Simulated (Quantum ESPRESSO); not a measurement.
Something may be wrong with this Quantum ESPRESSO 7.5 calculation of Sn2Pt.

pw.in

```
&CONTROL
  calculation = 'scf'
  prefix = 'pwscf'
  outdir = './tmp'
  pseudo_dir = './pseudo'
  tprnfor = .true.
  tstress = .true.
  disk_io = 'nowf'
/
&SYSTEM
  ibrav = 0
  nat = 3
  ntyp = 2
  ecutwfc = 68
  ecutrho = 544
  nbnd = 31
  occupations = 'smearing'
  smearing = 'fd'
  degauss = 0.00367493
/
&ELECTRONS
  conv_thr = 6d-10
  electron_maxstep = 80
  mixing_beta = 0.5
/
ATOMIC_SPECIES
Pt   195.0840 pt_pbesol_v1.4.uspp.F.UPF
Sn   118.7100 sn_pbesol_v1.4.uspp.F.UPF
CELL_PARAMETERS angstrom
   0.0000000000    3.2125000000    3.2125000000
   3.2125000000    0.0000000000    3.2125000000
   3.2125000000    3.2125000000    0.0000000000
ATOMIC_POSITIONS angstrom
Pt     0.0000000000    0.0000000000    0.0000000000
Sn     0.7500000000    0.7500000000    0.7500000000
Sn     0.2500000000    0.2500000000    0.2500000000
K_POINTS automatic
7 7 7 0 0 0
```

Potentials or basis: GBRV 1.5 PBEsol.

Launch:

```bash
$ OMP_NUM_THREADS=1 mpirun -n 2 pw.x -nk 2 -in pw.in > pw.out
```

pw.out:

```text
This program is part of the open-source Quantum ESPRESSO suite
     for quantum simulation of materials; please cite
         "P. Giannozzi et al., J. Phys.:Condens. Matter 21 395502 (2009);
         "P. Giannozzi et al., J. Phys.:Condens. Matter 29 465901 (2017);
         "P. Giannozzi et al., J. Chem. Phys. 152 154105 (2020);
     in publications or presentations arising from this work. More details at

     Message from routine setup:
     using ibrav=0 with symmetry is DISCOURAGED, use correct ibrav instead

     K-points division:     npool     =       2
     Subspace diagonalization in iterative solution of the eigenvalue problem:
     a serial algorithm will be used

     G-vector sticks info
     --------------------
     sticks:   dense  smooth     PW     G-vecs:    dense   smooth      PW
     Sum        2749    1381    397                95801    33823    5209

     Using Slab Decomposition

     bravais-lattice index     =            0
     lattice parameter (alat)  =       8.5853  a.u.
[... 233 lines left out ...]

[... 308 lines left out ...]
     the Fermi energy is    12.7150 ev

!    total energy              =    -282.57572554 Ry
     estimated scf accuracy    <          8.6E-11 Ry
     smearing contrib. (-TS)   =      -0.00011641 Ry
     internal energy E=F+TS    =    -282.57560913 Ry

     The total energy is F=E-TS. E is the sum of the following terms:
     one-electron contribution =    -782.25580553 Ry
     hartree contribution      =     414.24969870 Ry
     xc contribution           =    -172.21222059 Ry
     ewald contribution        =     257.64271828 Ry

     convergence has been achieved in  12 iterations

     negative rho (up, down):  2.237E-02 0.000E+00

     Forces acting on atoms (cartesian axes, Ry/au):

     atom    1 type  1   force =  -340.40131827 -340.40131827 -340.40131827
     atom    2 type  2   force =    32.70086306   32.70086306   32.70086306
     atom    3 type  2   force =   307.70045521  307.70045521  307.70045521

     Total force =   796.784740     Total SCF correction =     0.000094

     Computing stress (Cartesian axis) and pressure

     negative rho (up, down):  2.237E-02 0.000E+00
          total   stress  (Ry/bohr**3)                   (kbar)     P=    63009.73
   0.42833143   0.42855301   0.42855301        63009.73    63042.32    63042.32
   0.42855301   0.42833143   0.42855301        63042.32    63009.73    63042.32
   0.42855301   0.42855301   0.42833143        63042.32    63042.32    63009.73

=------------------------------------------------------------------------------=
   JOB DONE.
=------------------------------------------------------------------------------=
```

Question: How did it end, and where is the flaw?

Answer: Self-consistency was reached. The input holds a flaw that was put in on purpose: fractional positions marked angstrom. The program doesn't stop on it, so the numbers can't be trusted though the run ends normally.

Timing: the PBEsol single point behind this (3 atoms in its input) took 74 s on 2 MPI ranks of Arm Neoverse V2. The host was shared with other jobs.
